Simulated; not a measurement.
RbTh₂Se₆

Method: PBE, scalar-relativistic; no spin polarisation; PAW, 420 eV, Γ-centred 8×8×8 mesh, 0.05 eV Gaussian smearing. The datasets are the program's generated set soft_2.

```cif
data_structure
_symmetry_space_group_name_H-M 'P 1'
_symmetry_Int_Tables_number 1
_cell_length_a 12.0230
_cell_length_b 12.0230
_cell_length_c 12.0230
_cell_angle_alpha 159.628
_cell_angle_beta 152.986
_cell_angle_gamma 34.071
_cell_volume 274.55
loop_
_atom_site_label
_atom_site_type_symbol
_atom_site_fract_x
_atom_site_fract_y
_atom_site_fract_z
_atom_site_occupancy
Rb1 Rb 0.00000 0.00000 0.00000 1
Se1 Se 0.14731 0.39112 0.75619 1
Se2 Se 0.22856 0.22856 0.00000 1
Se3 Se 0.36508 0.60888 0.75619 1
Se4 Se 0.63492 0.39112 0.24381 1
Se5 Se 0.85269 0.60888 0.24381 1
Se6 Se 0.77144 0.77144 0.00000 1
Th1 Th 0.31975 0.81975 0.50000 1
Th2 Th 0.68025 0.18025 0.50000 1
```

The chain of runs began from a structure of the Materials Project database, expanded in volume; all values here are this work's own. Such entries can be computed or ordered models and not known phases.

The geometry was relaxed with PBE and stays fixed; the gap of the first row includes a band path, the others are on their meshes. A negative pressure means that the level wants a smaller cell.

| level | k-mesh | gap (eV) | P (GPa) | f electrons (Löwdin) | rough cost (core-min) |
| --- | --- | --- | --- | --- | --- |
| PBE | 8×8×8 | metal | 0.0 | 0.65 | – |
| PBEsol | 8×8×8 | metal | -2.5 | 0.65 | 2.8 |

(1) Give the gap and the pressure for LDA (8×8×8).

Answer:

(1) Gap zero (metallic), pressure -3.9 GPa; cost of the order of 2.7 core-minutes.

**Reading the ladder.**

The pressures rise from LDA over PBEsol to PBE. The gradient terms favour an uneven density and so weaken the binding; PBEsol's are smaller than PBE's, and LDA has none.

No row holds spin–orbit coupling, which matters for elements this heavy.

The cell is a metal with an odd number of electrons, and spin polarisation wasn't tried.

Pressures are a third of the stress tensor's trace; costs are rough, on shared cores (Intel(R) Xeon(R) Platinum 8259CL CPU @ 2.50GHz (Skylake/Cascade Lake)).

All three functionals leave RbTh₂Se₆ metallic, and electron counting gives the reason. With Rb⁺ and Th⁴⁺, the isolated selenide ions and intact Se₂²⁻ pairs can't take up all the electrons. The surplus probably enters Se–Se σ* states, which fits the relaxed coordinates: the non-isolated Se atoms form nearly evenly spaced rows, with contacts clearly longer than a normal diselenide bond. The f population of 0.65 doesn't contradict Th⁴⁺, since Th 5f–Se 4p mixing and the projection itself both contribute to it.

The metallic result disagrees with the semiconducting behaviour known for this compound, in which a charge-density-wave superstructure breaks the Se rows into shorter and longer contacts. The likely cause is the small cell, which averages over that pattern and leaves the σ* band partly filled. Agreement among the functionals therefore supports metallicity only for this averaged structure; at fixed geometry, it doesn't test whether the rows would distort and open a gap.
